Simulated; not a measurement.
Levels of theory for GaAgTeSe (I2_12_12_1)

All numbers come from a PAW code. (Simulation; spin polarisation is off.)

Structure: GaAgTeSe (I2_12_12_1) from a database of computed structures, at its r2SCAN minimum. It is orthorhombic, I2_12_12_1 (No. 24); a = 6.099 Å, b = 6.309 Å, c = 11.519 Å in the conventional setting, 27.70 Å³ an atom. Ga is surrounded by 2 Se at 2.45 Å and 2 Te at 2.62 Å; Ag is surrounded by 2 Se at 2.69 Å and 2 Te at 2.77 Å; Te is surrounded by 2 Ga at 2.62 Å and 2 Ag at 2.77 Å; Se is surrounded by 2 Ga at 2.45 Å and 2 Ag at 2.69 Å.

```cif
data_structure
_symmetry_space_group_name_H-M 'I2_12_12_1'
_symmetry_Int_Tables_number 24
_cell_length_a 6.0986
_cell_length_b 6.3092
_cell_length_c 11.5187
_cell_angle_alpha 90.000
_cell_angle_beta 90.000
_cell_angle_gamma 90.000
_cell_volume 443.21
loop_
_atom_site_label
_atom_site_type_symbol
_atom_site_symmetry_multiplicity
_atom_site_Wyckoff_symbol
_atom_site_fract_x
_atom_site_fract_y
_atom_site_fract_z
_atom_site_occupancy
Ga1 Ga 4 c 0.00000 0.25000 0.88142 1
Ag1 Ag 4 c 0.50000 0.75000 0.88972 1
Te1 Te 4 a 0.76399 0.50000 0.75000 1
Se1 Se 4 b 0.25000 0.46199 0.00000 1
```

Relaxed lattice by functional, symmetry kept:
```
functional  k mesh  a (Å)  b (Å)   c (Å)  volume (Å³/atom)
       PBE   6×6×6  6.154  6.325  11.763             28.62
    r2SCAN   6×6×6  6.099  6.309  11.519             27.70
```

Gaps on the r2SCAN cell, each the least over its mesh and the special points:
```
 level  k mesh  gap (eV)    kind  edges  least direct gap (eV)       rough cost
   PBE   6×6×6      0.34  direct      Γ                   0.34   3 core-minutes
r2SCAN   6×6×6      0.79  direct      Γ                   0.79   4 core-minutes
 HSE06   4×4×4      1.28  direct      Γ                   1.28  30 core-minutes
  PBE0   4×4×4      1.88  direct      Γ                   1.88  30 core-minutes
```
PBE: smearing of 0.02 eV; the others have fixed occupations.
Wave cutoffs: 420 eV, 500 eV (r2SCAN).
Costs come from shared machines and give only the order; PBE's includes the band path. The runs had 4 threads of Arm Neoverse V1 (shared host).

With HSE06 the gap is 1.28 eV and direct, at Γ. With r2SCAN, at Γ the top three valence levels group as 1+1+1 from the top, spread over 230 meV.

r2SCAN covers 48 % of the step from PBE to HSE06, while HSE06 needs about 8 times r2SCAN's rough cost (on a coarser mesh). All these functionals give a gap of the same kind, direct.

No spin-orbit coupling is included; it can move band edges with weight on the heavy atoms by tenths of an eV.

The splittings at Γ are without spin-orbit coupling, which is tenths of an eV in such compounds, regroups them and changes the shifts of the gap.
